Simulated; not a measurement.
Input for the program (plane-wave DFT, PAW):

```yaml
crystal:
  lattice:
    - [3.2761977891, 0.0, 0.0]
    - [-1.6380988945, 2.8372705132, 0.0]
    - [0.0, 0.0, 41.4467184635]
  atoms:
    - { symbol: Se, position: [0.3333333333, 0.6666666667, 0.205082581] }
    - { symbol: Mo, position: [0.6666666667, 0.3333333333, 0.2454846209] }
    - { symbol: Se, position: [0.3333333333, 0.6666666667, 0.2858866607] }
    - { symbol: Se, position: [0.6666666667, 0.3333333333, 0.3586745922] }
    - { symbol: Mo, position: [0.3333333333, 0.6666666667, 0.399076632] }
    - { symbol: Se, position: [0.6666666667, 0.3333333333, 0.4394786718] }
    - { symbol: Se, position: [0.3333333333, 0.6666666667, 0.5122666033] }
    - { symbol: Mo, position: [0.6666666667, 0.3333333333, 0.552668643] }
    - { symbol: Se, position: [0.3333333333, 0.6666666667, 0.5930706829] }
    - { symbol: Se, position: [0.6666666667, 0.3333333333, 0.6658586144] }
    - { symbol: Mo, position: [0.3333333333, 0.6666666667, 0.7062606541] }
    - { symbol: Se, position: [0.6666666667, 0.3333333333, 0.746662694] }
    - { symbol: O, position: [0.0, 0.0, 0.7336339183], spin: 2.0 }
basis:
  ecutwfc: 420
kpoints:
  mp_grid: { grid: [9, 9, 1] }
hamiltonian:
  xc: pbe
  dispersion: d3bj
scf:
  occupations: { method: gaussian, width: 0.05 }
output:
  forces: true
  eigenvalues: true
  populations: true
magnetization:
  spin_polarized: true
relax:
  adjacent_minimum: "off"
  f_tol: 0.03
  max_steps: 70
  constraints: [{ sites: [0, 1, 2, 3, 4, 5] }]
efield:
  axis: 3
  dipole_correction: true
  ramp_width: 0.04
```

Launched with
```bash
dft run input.yaml --threads 4 --pin off --max-ram 10240MiB --backend cpu --events-out ev --progress --plain --runs-dir out
```

All numbers below come from DFT PBE+D3(BJ), scalar-relativistic, plane waves, PAW.

From the run's log, abridged:

```
Pseudopotentials: kind: paw
Pseudopotential: Se, paw, valence charge 16, recommended cutoff 420 eV (normal)
Pseudopotential: Mo, paw, valence charge 14, recommended cutoff 420 eV (normal)
Pseudopotential: O, paw, valence charge 6, recommended cutoff 420 eV (normal)
Functional definition: PBE
Crystal: 13 atoms, lattice volume = 385.266 Å³
Basis set: ecut = 420 eV, 7663 PW (Γ), exchange–correlation on 48×48×576 points (8 copies of the dense FFT grid, shifted against one another)
Bands: 116, of which v1, the nominal top of the filled ones, is band 95 counted from 1 (94 counted from 0)
Symmetry: 6 space group operations
k-points: 12 of 81 (time reversal used)
Initial density: superposition of atomic densities (neutral atoms: chi_scale 0, normalization atom)
Starting moments: Σ|m| = 2 μB on 1 of 13 sites
Initial wavefunctions: pseudopotential atomic-orbital guess
Functional: x = pbe(κ = 0.804, μ = 0.21951497), c = pbe(β = 0.06672455)
SCF iter   1: F=—  HF=-64150.566140 eV  |F-HF|=—  |Δ(HF+E_count)|=         —  Δρ=3.78e-2 (↑2.88e-2 ↓3.78e-2) dr2=1.77e1  dr2_m=1.29e0  M=1.322 μB ∫|m|=1.333 μB  β_m=0.88  ethr=3.10e-3  p= 0.000 e·Å  D=-5.06e-7 V/Å  ΔV_dip=0.00 eV  dr2_dipole=2.72e-1  V_vac-E_F(+/−)=4.87/4.87 eV  ⟨swp⟩=8.0  Hψ=11046  notcnv=0  defer=12
Mixer restart at iter 1: flushing history
efield: sawtooth ramp at fractional position 0.9559 (placed from the atoms, in the widest stretch of the axis that holds none; the zero of the levels goes with the place), width 0.0400; the density the first Hamiltonian is built on has a dipole p =  0.000 e·Å; the dipole correction subtracts the counter field D = -5.06e-7 V/Å, which shifts the + side's vacuum level by +0.00 eV against the − side's; the planar-averaged density in the ramp window peaks in size at 7.7e-6 e/Å³
spin=Collinear: LDOS preconditioning applied to the charge; magnetization (m = ρ↑ − ρ↓) channel mixes plain (no charge-response kernel on spin).
SCF iter   2: F=—  HF=-64149.878182 eV  |F-HF|=—  |Δ(HF+E_count)|=   6.88e-1  Δρ=1.82e-2 (↑1.38e-2 ↓1.82e-2) dr2=1.05e1  dr2_m=1.55e-1  M=1.286 μB ∫|m|=1.297 μB  β_m=1.00  ethr=3.10e-3  p=0.062 e·Å  D=2.90e-2 V/Å  ΔV_dip=-1.20 eV  dr2_dipole=3.60e-2  V_vac-E_F(+/−)=4.49/5.69 eV  ⟨swp⟩=2.9  Hψ=4727  notcnv=0  defer=338  κ⁻¹=1.0e0(r=1)
spin=Collinear: Resta preconditioning applied to the charge; magnetization (m = ρ↑ − ρ↓) channel mixes plain (no charge-response kernel on spin).
density mixer auto → broyden: gapped, with many states about μ (density of states about μ 0.76 of a free-electron gas's, 108 screened modes)
SCF iter   3: F=—  HF=-64149.358894 eV  |F-HF|=—  |Δ(HF+E_count)|=   5.19e-1  Δρ=1.18e-2 (↑9.34e-3 ↓1.18e-2) dr2=2.18e0  dr2_m=4.05e-2  M=1.419 μB ∫|m|=1.430 μB  β_m=1.00  ethr=3.10e-3  p=0.080 e·Å  D=3.78e-2 V/Å  ΔV_dip=-1.57 eV  dr2_dipole=1.14e-1  V_vac-E_F(+/−)=4.36/5.93 eV  ⟨swp⟩=2.0  Hψ=3396  notcnv=0  defer=328  κ⁻¹=1.1e-1(r=2)
SCF iter   4: F=—  HF=-64149.725215 eV  |F-HF|=—  |Δ(HF+E_count)|=   3.66e-1  Δρ=7.84e-3 (↑6.71e-3 ↓7.84e-3) dr2=1.05e0  dr2_m=1.35e-2  M=1.524 μB ∫|m|=1.543 μB  β_m=1.00  ethr=1.15e-3  p=0.035 e·Å  D=1.65e-2 V/Å  ΔV_dip=-0.69 eV  dr2_dipole=3.37e-2  V_vac-E_F(+/−)=4.33/5.01 eV  ⟨swp⟩=2.2  Hψ=3752  notcnv=0  defer=335  κ⁻¹=2.1e-2(r=3)
SCF iter   5: F=—  HF=-64150.007319 eV  |F-HF|=—  |Δ(HF+E_count)|=   2.82e-1  Δρ=4.05e-3 (↑3.89e-3 ↓4.05e-3) dr2=2.98e-1  dr2_m=8.95e-4  M=1.600 μB ∫|m|=1.612 μB  β_m=1.00  ethr=5.51e-4  p=0.058 e·Å  D=2.72e-2 V/Å  ΔV_dip=-1.13 eV  dr2_dipole=2.66e-3  V_vac-E_F(+/−)=4.09/5.22 eV  ⟨swp⟩=2.3  Hψ=4168  notcnv=0  defer=334  κ⁻¹=7.0e-3(r=4)
SCF iter   6: F=—  HF=-64150.168053 eV  |F-HF|=—  |Δ(HF+E_count)|=         —  Δρ=1.92e-3 (↑1.92e-3 ↓1.71e-3) dr2=3.50e-2  dr2_m=2.28e-3  M=1.631 μB ∫|m|=1.643 μB  β_m=1.00  ethr=1.57e-4  p=0.056 e·Å  D=2.61e-2 V/Å  ΔV_dip=-1.08 eV  dr2_dipole=1.81e-3  V_vac-E_F(+/−)=3.96/5.04 eV  ⟨swp⟩=2.5  Hψ=4047  notcnv=0  defer=331  κ⁻¹=7.0e-3(r=4)
SCF iter   7: F=—  HF=-64150.150463 eV  |F-HF|=—  |Δ(HF+E_count)|=   1.76e-2  Δρ=1.19e-3 (↑1.19e-3 ↓1.17e-3) dr2=1.68e-2  dr2_m=1.24e-4  M=1.612 μB ∫|m|=1.625 μB  β_m=1.00  ethr=1.84e-5  p=0.052 e·Å  D=2.44e-2 V/Å  ΔV_dip=-1.01 eV  dr2_dipole=2.36e-4  V_vac-E_F(+/−)=3.94/4.95 eV  ⟨swp⟩=2.1  Hψ=3830  notcnv=0  defer=327  κ⁻¹=1.3e-4(r=5)
SCF iter   8: F=—  HF=-64150.142503 eV  |F-HF|=—  |Δ(HF+E_count)|=   7.96e-3  Δρ=6.89e-4 (↑6.82e-4 ↓6.89e-4) dr2=4.72e-3  dr2_m=6.06e-4  M=1.572 μB ∫|m|=1.582 μB  β_m=1.00  ethr=8.85e-6  p=0.049 e·Å  D=2.31e-2 V/Å  ΔV_dip=-0.96 eV  dr2_dipole=8.53e-5  V_vac-E_F(+/−)=3.88/4.83 eV  ⟨swp⟩=2.0  Hψ=3776  notcnv=0  defer=327  κ⁻¹=2.5e-5(r=6)
SCF iter   9: F=—  HF=-64150.147516 eV  |F-HF|=—  |Δ(HF+E_count)|=   5.01e-3  Δρ=2.82e-4 (↑2.82e-4 ↓2.40e-4) dr2=7.75e-4  dr2_m=1.16e-4  M=1.523 μB ∫|m|=1.532 μB  β_m=1.00  ethr=2.48e-6  p=0.050 e·Å  D=2.37e-2 V/Å  ΔV_dip=-0.98 eV  dr2_dipole=1.23e-4  V_vac-E_F(+/−)=3.79/4.77 eV  ⟨swp⟩=2.0  Hψ=4413  notcnv=0  defer=328  κ⁻¹=3.2e-6(r=7)
SCF iter  10: F=—  HF=-64150.145050 eV  |F-HF|=—  |Δ(HF+E_count)|=   2.47e-3  Δρ=2.20e-4 (↑2.20e-4 ↓2.04e-4) dr2=2.16e-4  dr2_m=1.13e-4  M=1.524 μB ∫|m|=1.533 μB  β_m=1.00  ethr=4.08e-7  p=0.052 e·Å  D=2.45e-2 V/Å  ΔV_dip=-1.02 eV  dr2_dipole=1.55e-6  V_vac-E_F(+/−)=3.77/4.78 eV  ⟨swp⟩=2.8  Hψ=4660  notcnv=0  defer=328  κ⁻¹=8.6e-7(r=8)
SCF iter  11: F=—  HF=-64150.144925 eV  |F-HF|=—  |Δ(HF+E_count)|=   1.25e-4  Δρ=1.78e-4 (↑1.78e-4 ↓1.61e-4) dr2=1.91e-4  dr2_m=6.47e-5  M=1.538 μB ∫|m|=1.547 μB  β_m=1.00  ethr=1.14e-7  p=0.052 e·Å  D=2.44e-2 V/Å  ΔV_dip=-1.01 eV  dr2_dipole=8.33e-6  V_vac-E_F(+/−)=3.77/4.78 eV  ⟨swp⟩=2.4  Hψ=4020  notcnv=0  defer=325  κ⁻¹=1.0e-6(r=8)
SCF iter  12: F=—  HF=-64150.145024 eV  |F-HF|=—  |Δ(HF+E_count)|=   9.89e-5  Δρ=8.14e-5 (↑8.14e-5 ↓7.64e-5) dr2=9.11e-5  dr2_m=3.73e-6  M=1.570 μB ∫|m|=1.579 μB  β_m=1.00  ethr=1.01e-7  p=0.052 e·Å  D=2.44e-2 V/Å  ΔV_dip=-1.01 eV  dr2_dipole=4.76e-6  V_vac-E_F(+/−)=3.76/4.77 eV  ⟨swp⟩=2.5  Hψ=5348  notcnv=0  defer=325  κ⁻¹=2.8e-6(r=8)
SCF iter  13: F=—  HF=-64150.145087 eV  |F-HF|=—  |Δ(HF+E_count)|=   6.28e-5  Δρ=4.84e-5 (↑3.87e-5 ↓4.84e-5) dr2=2.00e-5  dr2_m=2.77e-6  M=1.575 μB ∫|m|=1.584 μB  β_m=1.00  ethr=4.80e-8  p=0.053 e·Å  D=2.47e-2 V/Å  ΔV_dip=-1.02 eV  dr2_dipole=9.63e-7  V_vac-E_F(+/−)=3.74/4.77 eV  ⟨swp⟩=2.4  Hψ=3913  notcnv=0  defer=325  κ⁻¹=2.4e-6(r=8)
SCF iter  14: F=—  HF=-64150.145091 eV  |F-HF|=—  |Δ(HF+E_count)|=   4.52e-6  Δρ=3.76e-5 (↑3.76e-5 ↓3.40e-5) dr2=6.14e-6  dr2_m=3.52e-6  M=1.572 μB ∫|m|=1.581 μB  β_m=1.00  ethr=1.05e-8  p=0.052 e·Å  D=2.46e-2 V/Å  ΔV_dip=-1.02 eV  dr2_dipole=2.29e-7  V_vac-E_F(+/−)=3.74/4.76 eV  ⟨swp⟩=2.3  Hψ=3779  notcnv=0  defer=325  κ⁻¹=6.6e-5(r=8)
SCF iter  15: F=—  HF=-64150.145094 eV  |F-HF|=—  |Δ(HF+E_count)|=   3.18e-6  Δρ=1.34e-5 (↑1.34e-5 ↓1.20e-5) dr2=1.20e-6  dr2_m=2.97e-7  M=1.567 μB ∫|m|=1.576 μB  β_m=1.00  ethr=3.23e-9  p=0.052 e·Å  D=2.46e-2 V/Å  ΔV_dip=-1.02 eV  dr2_dipole=6.01e-8  V_vac-E_F(+/−)=3.74/4.76 eV  ⟨swp⟩=2.9  Hψ=5299  notcnv=0  defer=325  κ⁻¹=9.4e-5(r=8)
   ...
efield: sawtooth ramp at fractional position 0.9559 (handed on by an earlier solve), width 0.0400; the density the first Hamiltonian is built on has a dipole p = -0.078 e·Å; the dipole correction subtracts the counter field D = -3.65e-2 V/Å, which shifts the + side's vacuum level by +1.51 eV against the − side's; the planar-averaged density in the ramp window peaks in size at 1.6e-5 e/Å³
spin=Collinear: Resta preconditioning applied to the charge; magnetization (m = ρ↑ − ρ↓) channel mixes plain (no charge-response kernel on spin).
SCF iter   2: F=—  HF=-64154.332082 eV  |F-HF|=—  |Δ(HF+E_count)|=   3.34e-3  Δρ=1.74e-3 (↑1.36e-3 ↓1.74e-3) dr2=4.69e-3  dr2_m=7.01e-3  M=0.005 μB ∫|m|=0.018 μB  β_m=0.30  ethr=4.99e-6  p=-0.079 e·Å  D=-3.69e-2 V/Å  ΔV_dip=1.53 eV  dr2_dipole=1.77e-5  V_vac-E_F(+/−)=6.07/4.53 eV  ⟨swp⟩=2.0  Hψ=3859  notcnv=0  defer=304  κ⁻¹=1.0e0(r=1)
density mixer auto → broyden: gapped, with many states about μ (density of states about μ 0.58 of a free-electron gas's, 108 screened modes)
SCF iter   3: F=—  HF=-64154.335085 eV  |F-HF|=—  |Δ(HF+E_count)|=   3.00e-3  Δρ=1.05e-3 (↑8.82e-4 ↓1.05e-3) dr2=9.99e-3  dr2_m=2.59e-3  M=0.005 μB ∫|m|=0.012 μB  β_m=0.67  ethr=2.47e-6  p=-0.080 e·Å  D=-3.74e-2 V/Å  ΔV_dip=1.55 eV  dr2_dipole=1.05e-3  V_vac-E_F(+/−)=6.08/4.54 eV  ⟨swp⟩=2.0  Hψ=3714  notcnv=0  defer=304  κ⁻¹=2.3e-1(r=2)
SCF iter   4: F=—  HF=-64154.336406 eV  |F-HF|=—  |Δ(HF+E_count)|=   1.32e-3  Δρ=3.40e-4 (↑3.29e-4 ↓3.40e-4) dr2=9.96e-4  dr2_m=2.25e-4  M=0.003 μB ∫|m|=0.005 μB  β_m=0.58  ethr=2.47e-6  p=-0.077 e·Å  D=-3.63e-2 V/Å  ΔV_dip=1.50 eV  dr2_dipole=1.18e-4  V_vac-E_F(+/−)=6.06/4.56 eV  ⟨swp⟩=2.0  Hψ=3705  notcnv=0  defer=304  κ⁻¹=5.6e-2(r=3)
SCF iter   5: F=—  HF=-64154.336506 eV  |F-HF|=—  |Δ(HF+E_count)|=   9.97e-5  Δρ=9.96e-5 (↑9.96e-5 ↓9.47e-5) dr2=6.97e-5  dr2_m=1.67e-6  M=0.002 μB ∫|m|=0.003 μB  β_m=1.00  ethr=5.24e-7  p=-0.078 e·Å  D=-3.65e-2 V/Å  ΔV_dip=1.51 eV  dr2_dipole=4.67e-7  V_vac-E_F(+/−)=6.07/4.56 eV  ⟨swp⟩=2.5  Hψ=3655  notcnv=0  defer=304  κ⁻¹=7.3e-4(r=4)
SCF iter   6: F=—  HF=-64154.336519 eV  |F-HF|=—  |Δ(HF+E_count)|=   1.30e-5  Δρ=4.10e-5 (↑4.03e-5 ↓4.10e-5) dr2=1.48e-5  dr2_m=7.04e-8  M=0.001 μB ∫|m|=0.002 μB  β_m=0.30  ethr=3.67e-8  p=-0.078 e·Å  D=-3.65e-2 V/Å  ΔV_dip=1.51 eV  dr2_dipole=6.67e-9  V_vac-E_F(+/−)=6.07/4.56 eV  ⟨swp⟩=2.0  Hψ=3958  notcnv=0  defer=304  κ⁻¹=1.5e-4(r=5)
SCF iter   7: F=—  HF=-64154.336523 eV  |F-HF|=—  |Δ(HF+E_count)|=   4.03e-6  Δρ=1.32e-5 (↑1.32e-5 ↓1.25e-5) dr2=1.38e-6  dr2_m=1.62e-7  M=0.000 μB ∫|m|=0.001 μB  β_m=0.30  ethr=7.81e-9  p=-0.078 e·Å  D=-3.65e-2 V/Å  ΔV_dip=1.51 eV  dr2_dipole=1.47e-10  V_vac-E_F(+/−)=6.07/4.56 eV  ⟨swp⟩=2.0  Hψ=5062  notcnv=0  defer=304  κ⁻¹=2.5e-5(r=6)
SCF iter   8: F=—  HF=-64154.336523 eV  |F-HF|=—  |Δ(HF+E_count)|=   3.93e-7  Δρ=9.26e-6 (↑9.26e-6 ↓7.44e-6) dr2=4.35e-7  dr2_m=6.76e-8  M=0.000 μB ∫|m|=0.001 μB  β_m=1.00  ethr=7.29e-10  p=-0.078 e·Å  D=-3.65e-2 V/Å  ΔV_dip=1.51 eV  dr2_dipole=3.18e-13  V_vac-E_F(+/−)=6.07/4.56 eV  ⟨swp⟩=2.0  Hψ=3664  notcnv=0  defer=304  κ⁻¹=3.5e-6(r=7)
SCF iter   9: F=-64154.336523 eV  HF=-64154.336523 eV  |F-HF|=1.55e-8  |Δ(HF+E_count)|=   3.17e-7  Δρ=2.52e-6 (↑2.21e-6 ↓2.52e-6) dr2=6.40e-8  dr2_m=2.53e-9  M=0.000 μB ∫|m|=0.000 μB  β_m=0.81  ethr=5.26e-11  p=-0.078 e·Å  D=-3.65e-2 V/Å  ΔV_dip=1.51 eV  dr2_dipole=9.69e-10  V_vac-E_F(+/−)=6.07/4.56 eV  ⟨swp⟩=10.7  Hψ=14516  notcnv=0  κ⁻¹=3.6e-7(r=8)
SCF iter  10: F=-64154.336523 eV  HF=-64154.336523 eV  |F-HF|=1.23e-8  |Δ(HF+E_count)|=   2.95e-8  Δρ=1.29e-6 (↑1.16e-6 ↓1.29e-6) dr2=1.47e-8  dr2_m=7.94e-10  M=0.000 μB ∫|m|=0.000 μB  β_m=0.57  ethr=3.37e-11  p=-0.078 e·Å  D=-3.65e-2 V/Å  ΔV_dip=1.51 eV  dr2_dipole=1.49e-10  V_vac-E_F(+/−)=6.07/4.56 eV  ⟨swp⟩=2.8  Hψ=8297  notcnv=0  κ⁻¹=1.5e-7(r=8)
SCF iter  11: F=-64154.336523 eV  HF=-64154.336523 eV  |F-HF|=1.80e-9  |Δ(HF+E_count)|=   1.26e-8  Δρ=6.77e-7 (↑5.09e-7 ↓6.77e-7) dr2=4.69e-9  dr2_m=1.30e-10  M=0.000 μB ∫|m|=0.000 μB  ethr=7.76e-12  p=-0.078 e·Å  D=-3.65e-2 V/Å  ΔV_dip=1.51 eV  dr2_dipole=4.27e-12  V_vac-E_F(+/−)=6.07/4.56 eV  ⟨swp⟩=2.8  Hψ=8980  notcnv=0
the starting moments were not kept: the SCF closed with an absolute magnetisation of 3.9e-5 μB, where they sum to 2 μB in size (1 site). That is at most 0.1 of that sum. Measured as dr2_m measures the in/out step, that magnetisation stands 3.1e-10 eV from none, at or under the dr2_threshold of 1.0e-7 eV: it is no larger than a step whose dr2_m would equal this threshold.
SCF 13 converged in 11 iterations: F = -64154.336523 eV  dr2 = 4.69e-9
relax step  13: F+E_penalty+E_count = -64154.33652337 eV  Δ(F+E_penalty+E_count) = -1.854e-4 eV  max|allowed force component| = 1.515e-2 eV/Å  Δτ_max = 0.0334 Å  (11 SCF iters, accepted)
SCF converged after 11 iterations
Stability not checked: this state was not tested for a lower state beside it, because the mixer in use, unlike msr1, does not test its closes by its own steps (another_mixer; see scf.mixing.algorithm and scf.lower_state_search)
Magnetization: 0.0000 μB (95.0000 up, 95.0000 down)
Absolute magnetization: 0.0000 μB (∫|ρ↑−ρ↓|, with the PAW one-centre terms)
Spin contamination: 0.0000 ħ² per cell (⟨S²⟩ above its minimum at these occupations)
Per-site moments (μB) at R_I (Å): [(0.0, 1.04207341), (2.02381801e-9, 1.04207340), (-2.30288682e-9, 1.04207340), (3.08549185e-9, 1.04207340), (-3.71525932e-9, 1.04207340), (0.0, 1.04207340), (-1.77933993e-7, 1.04204823), (1.73517039e-7, 1.04204823), (1.32787693e-7, 1.04205626), (-2.19071070e-6, 1.07047152), (1.63168331e-5, 0.81339358), (-2.96018606e-6, 1.27608415), (1.26569748e-6, 0.81339358)]
Free energy (F): -64154.336523 eV
Harris-Foulkes:  -64154.336523 eV  (|F-HF|=1.80e-9)
Internal energy: -64154.332701 eV  (E = F + TS)
E sigma→0 (E₀):  -64154.334612 eV
Entropy (-TS):   -0.003823 eV (-0.294 meV/atom)
Fermi energy:    6.321895 eV
Dipole field:    D = -0.036538 V/Å  (p = -0.077793 e·Å, saw-weighted, corrected)
Work function:   Φ+ = 6.0741 eV   Φ− = 4.5596 eV
Levels:          The Fermi level and band energies are counted from a zero that moves with the ramp; work functions are not
--- Per-component energies (eV) ---
  E_band       = -4467.740611
  E_kinetic    = 2890.711356
  E_local      = -346993.313562  (includes V_loc(G=0)·N_el)
  E_nonlocal   = -4142.080928
  E_hartree    = 172217.139800
  E_xc         = -1642.533135
  E_vxc        = -1797.360067  (∫ρ·V_xc dr)
  E_paw        = -28255.377376  (= ΣΔE_a)
  E_vpaw       = 1136.708875  (= ΣTr[D̂ρ^β])
  E_aug_tail   = -0.002117  (compensation charges beyond the density's cutoff)
  E_efield     = 0.001421  (sawtooth field / dipole correction)
  E_vefield    = 3.305301  (∫n·V_field dr)
  E_ewald      = 141776.484450
  E_disp       = -5.362611  (pairwise vdW)
  E_smearing   = -0.003823  (= −TS)
--- Forces (eV/Å), atoms counted from 1 ---
  atom   1  Se     0.00000000     0.00000000    -0.02559720
  atom   2  Mo     0.00000000     0.00000000     0.00390512
  atom   3  Se     0.00000000     0.00000000     0.01728936
  atom   4  Se     0.00000000     0.00000000     0.00483045
  atom   5  Mo     0.00000000     0.00000000     0.00003261
  atom   6  Se     0.00000000     0.00000000    -0.00491894
  atom   7  Se     0.00000000     0.00000000    -0.00006628
  atom   8  Mo     0.00000000     0.00000000     0.00116920
  atom   9  Se     0.00000000     0.00000000     0.00407955
  atom  10  Se     0.00000000     0.00000000     0.01181921
  atom  11  Mo     0.00000000     0.00000000    -0.01514867
  atom  12  Se     0.00000000     0.00000000    -0.00014239
  atom  13  O      0.00000000     0.00000000     0.00281176
--- Band table (eV; the first three rows and the last of 24) ---
  k-point 0 ↑: bands = ["-55.8727", "-55.2054", "-55.2028", "-55.2003", "-41.9140", "-41.9140", "-41.8657", "-41.8657", "-41.8468", "-41.8202", "-41.8202", "-41.8184", "-41.8184", "-41.8181", "-41.8181", "-41.8114", "-41.8114", "-41.8104", "-41.8104", "-41.7921", "-41.7921", "-41.7845", "-41.7845", "-41.7831", "-41.7831", "-41.7822", "-41.7822", "-41.7750", "-41.7750", "-41.7744", "-41.7744", "-41.7704", "-41.7695", "-41.7675", "-41.7609", "-41.7596", "-41.7500", "-41.7500", "-41.7335", "-41.4685", "-41.4685", "-41.3039", "-41.3039", "-41.2511", "-29.9218", "-29.9218", "-29.8734", "-29.3746", "-29.3708", "-29.3689", "-29.1697", "-29.1697", "-29.1678", "-29.1678", "-29.1641", "-29.1641", "-14 ...
  k-point 1 ↑: bands = ["-55.8691", "-55.2024", "-55.1998", "-55.1974", "-41.9139", "-41.9134", "-41.8659", "-41.8657", "-41.8466", "-41.8201", "-41.8196", "-41.8183", "-41.8181", "-41.8179", "-41.8175", "-41.8114", "-41.8108", "-41.8104", "-41.8099", "-41.7920", "-41.7915", "-41.7847", "-41.7846", "-41.7832", "-41.7832", "-41.7825", "-41.7822", "-41.7752", "-41.7751", "-41.7746", "-41.7745", "-41.7701", "-41.7692", "-41.7672", "-41.7606", "-41.7593", "-41.7502", "-41.7501", "-41.7332", "-41.4685", "-41.4680", "-41.3041", "-41.3039", "-41.2509", "-29.9734", "-29.9316", "-29.8646", "-29.3674", "-29.3636", "-29.3617", "-29.2027", "-29.2008", "-29.1971", "-29.1772", "-29.1753", "-29.1716", "-14 ...
  k-point 2 ↑: bands = ["-55.8598", "-55.1950", "-55.1924", "-55.1900", "-41.9139", "-41.9121", "-41.8663", "-41.8659", "-41.8459", "-41.8201", "-41.8183", "-41.8182", "-41.8181", "-41.8165", "-41.8162", "-41.8113", "-41.8104", "-41.8095", "-41.8085", "-41.7920", "-41.7901", "-41.7851", "-41.7848", "-41.7834", "-41.7833", "-41.7832", "-41.7824", "-41.7756", "-41.7752", "-41.7750", "-41.7747", "-41.7694", "-41.7686", "-41.7665", "-41.7600", "-41.7587", "-41.7506", "-41.7502", "-41.7325", "-41.4685", "-41.4668", "-41.3045", "-41.3040", "-41.2502", "-30.0978", "-29.9562", "-29.8464", "-29.3492", "-29.3454", "-29.3435", "-29.2853", "-29.2834", "-29.2796", "-29.1961", "-29.1942", "-29.1905", "-14 ...
  k-point 11 ↓: bands = ["-55.8373", "-55.1770", "-55.1744", "-55.1720", "-41.9115", "-41.9112", "-41.8670", "-41.8667", "-41.8444", "-41.8176", "-41.8173", "-41.8163", "-41.8155", "-41.8153", "-41.8151", "-41.8088", "-41.8085", "-41.8079", "-41.8076", "-41.7895", "-41.7892", "-41.7860", "-41.7853", "-41.7848", "-41.7841", "-41.7834", "-41.7828", "-41.7765", "-41.7759", "-41.7758", "-41.7752", "-41.7678", "-41.7671", "-41.7648", "-41.7584", "-41.7571", "-41.7515", "-41.7508", "-41.7310", "-41.4662", "-41.4662", "-41.3049", "-41.3049", "-41.2487", "-30.2666", "-30.1371", "-29.8045", "-29.3786", "-29.3767", "-29.3728", "-29.3443", "-29.3424", "-29.3386", "-29.3051", "-29.3013", "-29.2995", "-1 ...
--- Relaxed structure (13 steps of the walk, 13 accepted, 0 SCFs on fresh bases) ---
  F+E_penalty+E_count = -64154.33652337 eV   max|allowed force component| = 1.515e-2 eV/Å
  atoms:
    - { symbol: Se, position: [0.33333333, 0.66666666, 0.205082581] }
    - { symbol: Mo, position: [0.66666666, 0.33333333, 0.24548462] }
    - { symbol: Se, position: [0.33333333, 0.66666666, 0.28588666] }
    - { symbol: Se, position: [0.66666666, 0.33333333, 0.35867459] }
    - { symbol: Mo, position: [0.33333333, 0.66666666, 0.39907663] }
    - { symbol: Se, position: [0.66666666, 0.33333333, 0.43947867] }
    - { symbol: Se, position: [0.33333333, 0.66666666, 0.51217900] }
    - { symbol: Mo, position: [0.66666666, 0.33333333, 0.55257882] }
    - { symbol: Se, position: [0.33333333, 0.66666666, 0.59297934] }
    - { symbol: Se, position: [0.66666666, 0.33333333, 0.66815706] }
    - { symbol: Mo, position: [0.33333333, 0.66666666, 0.71102392] }
    - { symbol: Se, position: [0.66666666, 0.33333333, 0.78352763] }
    - { symbol: O, position: [0.0, 0.0, 0.72446658] }
--- Löwdin populations: 13 sites ---
  site symbol q [e]    m [muB]
     0     Se     16.0310     0.0000
     1     Mo     13.7668     0.0000
     2     Se     16.0321     0.0000
     3     Se     16.0299     0.0000
     4     Mo     13.7716     0.0000
     5     Se     16.0303     0.0000
     6     Se     16.0300     0.0000
     7     Mo     13.7710     0.0000
     8     Se     16.0352     0.0000
     9     Se     16.0870     0.0000
    10     Mo     13.1874     0.0000
    11     Se     16.0555     0.0000
    12      O      6.4976     0.0000
  spilling = 0.003550 (of n_electrons = 190.000000)
```

The relaxation met its thresholds.

The run took 7.5 min on 4 threads of Intel(R) Xeon(R) 6975P-C (Granite Rapids), on a shared host, peak memory 1.8 GiB.